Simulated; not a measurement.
A crystal relaxed with r2SCAN in a plane-wave code has space group Ima2 (No. 46) and a = 7.386 Å, b = 6.242 Å, c = 6.305 Å.

| atom | site | x | y | z |
| --- | --- | --- | --- | --- |
| Rb | 4a | 0.0000 | 0.0000 | 0.2484 |
| C | 4b | 0.7500 | 0.4988 | 0.2514 |
| N | 4b | 0.7500 | 0.3663 | 0.3865 |
| Xx | 4b | 0.2500 | 0.1358 | 0.6136 |

r2SCAN gives an indirect gap of 5.22 eV, from X to Γ; the least direct gap is 5.30 eV at Γ. HSE06 gives an indirect gap of 6.16 eV, from X to Γ; the least direct gap is 6.24 eV at Γ. With PBE the valence top lies at X and the conduction bottom at Γ, 4.75 eV higher; the smallest vertical gap, at Γ, is 4.84 eV. Meshes: r2SCAN 6×6×6, HSE06 4×4×4, PBE 6×6×6. r2SCAN's ε∞ is 2.1, 2.4 and 2.4 along x, y and z.

Q: Which element is Xx?
A. Te
B. S
C. Se
D. O

A: D. Xx is O: RbCNO (Ima2) from a database structure. Rb has 4 O at 3.05–3.07 Å and 4 N at 3.05–3.07 Å; C has 1 N at 1.19 Å and 1 O at 1.22 Å; N has 1 C at 1.19 Å and 4 Rb at 3.05–3.07 Å; O has 1 C at 1.22 Å and 4 Rb at 3.05–3.07 Å.

The values are computed, spin-unpolarised, and not measurements.

Spin-orbit coupling is left out.

The meshes of the hybrids are coarse, so their gaps aren't converged to the digits shown.

Cost: 7 timed runs behind this (inputs of 8 atoms) took 3.9 s to 2.1 min of wall time each (median 24 s), on 4 threads of AMD EPYC 9R45 (Zen 5). For example: PBE band structure, 3.9 s; r2SCAN single point, 5 s; PBE relaxation, 18 s; r2SCAN relaxation, 24 s; HSE06 single point, 52 s. Each time covers all that its run computed. The hosts were shared with other jobs. The program was a development build.
